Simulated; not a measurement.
Input and command of a calculation (plane waves; scalar-relativistic PAW potentials unless the input names others):

```yaml
crystal:
  lattice:
    - [3.375, 0.0, 0.0]
    - [0.0, 3.375, 0.0]
    - [0.0, 0.0, 9.832]
  atoms:
    - { symbol: Ta, position: [0.5, 0.0, 0.7553] }
    - { symbol: Ta, position: [0.0, 0.5, 0.2447] }
    - { symbol: Ta, position: [0.5, 0.0, 0.0776] }
    - { symbol: Ta, position: [0.0, 0.5, 0.9224] }
    - { symbol: Se, position: [0.5, 0.0, 0.3665] }
    - { symbol: Se, position: [0.0, 0.5, 0.6335] }
basis:
  ecutwfc: "40 Ry/bohr"
kpoints:
  mp_grid: { grid: [10, 10, 4] }
hamiltonian:
  xc: pbesol
scf:
  occupations: { method: gaussian, width: 0.1 }
  max_iter: 60
output:
  forces: true
  eigenvalues: true
  stress: true
relax:
  adjacent_minimum: "off"
  f_tol: 0.005
  max_steps: 80
  cell: { stress_tol: 0.05 }
```

```bash
dft run input.yaml --threads 2 --pin off --max-ram 7168MiB --backend cpu --events-out ev --progress --plain --runs-dir out
```

**Question.** What is wrong with this input?

**Answer.** The program refuses it, because of a cutoff in the wrong unit (basis.ecutwfc: 420 → "40 Ry/bohr"). With the sound run's settings it is accepted.

Abridged log:
```
Error: YAML parse error: error: line 14 column 12: unknown unit factor `Ry/bohr`
  --> <input>:14:12
   |
12 |     - { symbol: Se, position: [0.0, 0.5, 0.6335] }
13 | basis:
14 |   ecutwfc: "40 Ry/bohr"
   |            ^ unknown unit factor `Ry/bohr`
15 | kpoints:
16 |   mp_grid: { grid: [10, 10, 4] }
   |
```